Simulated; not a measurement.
## InAs: the effect of functional

The system is InAs.

```
In As
1.0
     0.00000    2.89636    2.89636
     2.89636    0.00000    2.89636
     2.89636    2.89636    0.00000
In As
1 1
Direct
  0.50000 0.50000 0.50000
  0.00000 0.00000 0.00000
```

Measurements of this composition are mostly on another form, of space group No. 216.

The cell isn't the ideal one: volume scaled by 1.02.

Alike in all runs:

| Property | Result |
| --- | --- |
| Program | unnamed code |
| Task | single point |
| Potentials or basis | all-electron LAPW, scalar-relativistic |
| Cutoff | 218 eV (chosen from the basis error) |
| Basis error allowed | 0.001 eV/atom |
| k mesh | 8 × 8 × 8 |
| Occupations | fermi-dirac, width 0.05 eV |
| Spin | no spin polarisation |

```tsv
functional	pressure (GPa)
LDA	-6.0
PBEsol	-4.3
r2SCAN	?
```

Problem. What does the run with functional r2SCAN give?

Solution. Pressure -3.5 GPa.

Wall times with 2 atoms in the input: PBEsol single point, 10 s; LDA single point, 11 s; r2SCAN single point, 13 s. They ran on one thread of AMD EPYC 7R43 (Zen 3). The times give a sense of scale, and aren't a controlled comparison. The hosts were shared with other jobs. The program was a development build.
